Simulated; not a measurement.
# CaF2 with a Ca vacancy: Gradients around a point defect

Defect: a Ca vacancy, cell charge -2, 23 atoms; a supercell of CaF2 (fluorite type, Fm-3m) built from a refined structure from the COD, with all atoms left at the host's positions.

Space group Fm-3m (No. 225); a = 10.9240 Å.

```csv
site,Wyckoff,site symmetry,x,y,z
Ca1,24d,m.mm,0.2500,0.2500,0.0000
Ca7,4b,m-3m,0.5000,0.5000,0.5000
F8,32f,.3m,0.1250,0.1250,0.1250
F11,32f,.3m,0.6250,0.3750,0.3750
```

One atom of each set is listed; the run and its k-mesh use a cell of 23 atoms with edges of 7.72, 7.72, 7.72 Å.

The vacancy sits at fractional position (0.0000, 0.0000, 0.0000).

Level of theory: DFT, PBE, plane waves and PAW, scalar-relativistic, 420 eV cutoff, Γ-centred 3×3×3 k-points, Fermi–Dirac smearing 0.01 eV, cell charge -2.

Conventions: |V_zz| ≥ |V_yy| ≥ |V_xx|, η = (V_xx − V_yy)/V_zz, C_Q = eQV_zz/h.

Moments used: Q(43Ca) = -40.80 mb. A dash for C_Q marks nuclei without such a moment.

Task: What gradients do the nuclei at and around the defect feel?

Result: The run is not spin-polarised.

```tsv
site	atoms alike	distance (Å)	V_zz (10²¹ V/m²)	η	C_Q (MHz)
F8	8	2.37	-2.35	0.00	–
Ca1	6	3.86	-1.41	0.95	1.39
F11	8	4.53	0.33	0.00	–
Ca7	1	5.46	0.00	–	0
```

In the pure host every site is cubic and has no gradient, so all of these come from the defect and its images.

The defect repeats with the cell of 23 atoms, so it feels its images. Ca1, F11 and Ca7 lie about as near to a second image as to the first, so V_zz and η there (zeros too) aren't those beside a lone defect. A uniform background compensates the cell's charge. The neighbours have not yet relaxed around the defect (largest force 1.1 eV/Å), and relaxing can change the values around it severalfold. Where η is near 1 the sign of V_zz means little.

The run behind this (23 atoms in its input) needed 21 s on one thread of Arm Neoverse V1. The command was `dft run input.yaml --threads 1 --pin off --max-ram 2560MiB --backend cpu --events-out ev --progress --plain --runs-dir out`. The machine was shared, and the program was a development build.
